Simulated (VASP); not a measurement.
A run of VASP 6.6.1 is set up as follows.

File POSCAR:

```
MgTe
1.0
    4.5200000000      0.0000000000      0.0000000000
   -2.2600000000      3.9144348251      0.0000000000
    0.0000000000      0.0000000000      7.3300000000
Te Mg
2 2
Direct
    0.6666666667      0.3333333333      0.8850000000
    0.3333333333      0.6666666667      0.3850000000
    0.6666666667      0.3333333333      0.5000000000
    0.3333333333      0.6666666667      0.0000000000
```

Contents of INCAR.step1:

```
PREC = Accurate
ENCUT = 520
EDIFF = 1E-6
ISMEAR = -1
SIGMA = 0.05
LREAL = False
LASPH = True
NELM = 80
ALGO = Fast
ISIF = 2
LWAVE = False
LCHARG = True
GGA = PE
```

KPOINTS.step1

```
regular mesh
0
Gamma
  7 7 4
```

Contents of INCAR.step2:

```
PREC = Accurate
ENCUT = 520
EDIFF = 1E-6
ISMEAR = 0
SIGMA = 0.05
LREAL = False
LASPH = True
NELM = 80
ALGO = Fast
ISIF = 2
LWAVE = False
LCHARG = False
GGA = PE
ICHARG = 11
```

File KPOINTS.step2:

```
path GMKGALHA,LM,KH
20
line-mode
reciprocal
 0.0000000000  0.0000000000  0.0000000000  G
 0.5000000000  0.0000000000  0.0000000000  M

 0.5000000000  0.0000000000  0.0000000000  M
 0.3333333333  0.3333333333  0.0000000000  K

 0.3333333333  0.3333333333  0.0000000000  K
 0.0000000000  0.0000000000  0.0000000000  G

 0.0000000000  0.0000000000  0.0000000000  G
 0.0000000000  0.0000000000  0.5000000000  A

 0.0000000000  0.0000000000  0.5000000000  A
 0.5000000000  0.0000000000  0.5000000000  L

 0.5000000000  0.0000000000  0.5000000000  L
 0.3333333333  0.3333333333  0.5000000000  H

 0.3333333333  0.3333333333  0.5000000000  H
 0.0000000000  0.0000000000  0.5000000000  A

 0.5000000000  0.0000000000  0.5000000000  L
 0.5000000000  0.0000000000  0.0000000000  M

 0.3333333333  0.3333333333  0.0000000000  K
 0.3333333333  0.3333333333  0.5000000000  H
```

Potentials or basis: VASP PAW PBE potentials, release 54 (Te, Mg).

Run with:

```bash
$ cat potpaw_PBE.54/Te/POTCAR potpaw_PBE.54/Mg/POTCAR > POTCAR
$ cp INCAR.step1 INCAR
$ cp KPOINTS.step1 KPOINTS
$ mpirun -np 1 vasp_std > vasp.out
$ cp INCAR.step2 INCAR
$ cp KPOINTS.step2 KPOINTS
$ mpirun -np 1 vasp_std > vasp.out
```

Estimate the band gap along the path.

2.55 eV, direct.

Estimate the band gap on the k mesh.

2.55 eV, direct.

Levels at the corners of the path, in eV from the valence-band top:
```
point  band 4  band 5  band 6  band 7  band 8  band 9  band 10  band 11  band 12
    Γ   -0.66   -0.66   -0.15   -0.15    0.00    2.55     2.90     5.19     5.19
    M   -2.85   -2.09   -1.42   -1.08   -0.61    3.02     3.82     4.27     5.49
    M   -2.85   -2.09   -1.42   -1.08   -0.61    3.02     3.82     4.27     5.49
    K   -2.78   -2.60   -1.58   -1.52   -1.52    3.46     5.79     5.80     6.07
    K   -2.78   -2.60   -1.58   -1.52   -1.52    3.46     5.79     5.80     6.08
    Γ   -0.66   -0.66   -0.15   -0.15    0.00    2.55     2.90     5.19     5.19
    Γ   -0.66   -0.66   -0.15   -0.15    0.00    2.55     2.90     5.19     5.19
    A   -2.10   -0.42   -0.42   -0.42   -0.42    3.44     3.44     5.44     5.44
    A   -2.10   -0.42   -0.42   -0.42   -0.42    3.44     3.44     5.44     5.44
    L   -3.41   -1.06   -1.06   -0.98   -0.98    3.17     3.17     4.14     4.14
    L   -3.41   -1.06   -1.06   -0.98   -0.98    3.17     3.17     4.14     4.14
    H   -3.18   -2.17   -2.17   -0.70   -0.70    3.85     3.85     5.11     5.11
    H   -3.18   -2.17   -2.17   -0.70   -0.70    3.85     3.85     5.11     5.11
    A   -2.10   -0.42   -0.42   -0.42   -0.42    3.44     3.44     5.44     5.44
    L   -3.41   -1.06   -1.06   -0.98   -0.98    3.17     3.17     4.14     4.14
    M   -2.85   -2.09   -1.42   -1.08   -0.61    3.02     3.82     4.27     5.49
    K   -2.78   -2.60   -1.58   -1.52   -1.52    3.46     5.79     5.80     6.08
    H   -3.18   -2.17   -2.17   -0.70   -0.70    3.85     3.85     5.11     5.11
```

Caveat: the log is that of the step along the path at fixed density, whose energy, stress, charges and moments have no meaning; spin-orbit coupling is left out, which moves the levels of the heavy elements.

The PBE band structure behind this (4 atoms in its input) took 82 s of wall time on one MPI rank of Intel Xeon Platinum 8559C (Emerald Rapids). The host was shared, so the time is rough.
